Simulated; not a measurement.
# Relaxing MnPt

All numbers below come from DFT PBE, scalar-relativistic, plane waves, PAW. Run with 420 eV cutoff, 14×14×14 k-mesh, Gaussian smearing of 0.10 eV, collinear spin.

What was changed in ZrPt: Zr → Mn on all its sites, cell and atoms relaxed.

Spin-orbit coupling is left out, which matters for the bands and energies of heavy elements.

Command:

```bash
dft run input.yaml --threads 1 --pin off --max-ram 1331MiB --backend cpu --events-out ev --progress --plain --runs-dir out
```

Input:

```yaml
crystal:
  lattice:
    - [3.0843551726, 0.0, 0.0]
    - [0.0, 3.0843551726, 0.0]
    - [0.0, 0.0, 3.0843551726]
  atoms:
    - { symbol: Mn, position: [0.5, 0.5, 0.5], spin: 4.2 }
    - { symbol: Pt, position: [0.0, 0.0, 0.0], spin: 0.43 }
basis:
  ecutwfc: 420
kpoints:
  mp_grid: { grid: [14, 14, 14] }
hamiltonian:
  xc: pbe
scf:
  occupations: { method: gaussian, width: 0.1 }
output:
  forces: true
  stress: true
  eigenvalues: true
  populations: true
magnetization:
  spin_polarized: true
relax:
  adjacent_minimum: "off"
  f_tol: 0.01
  max_steps: 60
  cell: { stress_tol: 0.1 }
```

F is the free energy. Steps run on the plane waves of an earlier cell, but the last one, and at times one on the way, on a freshly chosen basis, so a repeated geometry can differ a little in energy.

Steps:

```
step F − F(1) (eV) largest force component (eV/Å) V (Å³/atom) P (GPa)
   1         0.0000                           0.000       14.671     6.89
   2        -0.0157                           0.000       15.583    -3.46
   3        -0.0234                           0.000       15.266    -0.21
   4        -0.0234                           0.000       15.246     0.01
   5        -0.0239                           0.000       15.246     0.00
```

Relaxed structure:

```xyz
2
Lattice="3.1241 0.0000 0.0000 0.0000 3.1241 0.0000 0.0000 0.0000 3.1241" Properties=species:S:1:pos:R:3 pbc="T T T"
Mn    1.5621    1.5621    1.5621
Pt    0.0000    0.0000    0.0000
```

The structure is cubic, space group Pm-3m (No. 221). The conventional cell has a = 3.124 Å, b = 3.124 Å, c = 3.124 Å, α = 90.00°, β = 90.00°, γ = 90.00°. Mn (site symmetry m-3m) has 8 Pt at 2.71 Å as nearest neighbours. Around Pt (site symmetry m-3m) lie 8 Mn at 2.71 Å.

The run converged. The run took roughly 100 core-seconds.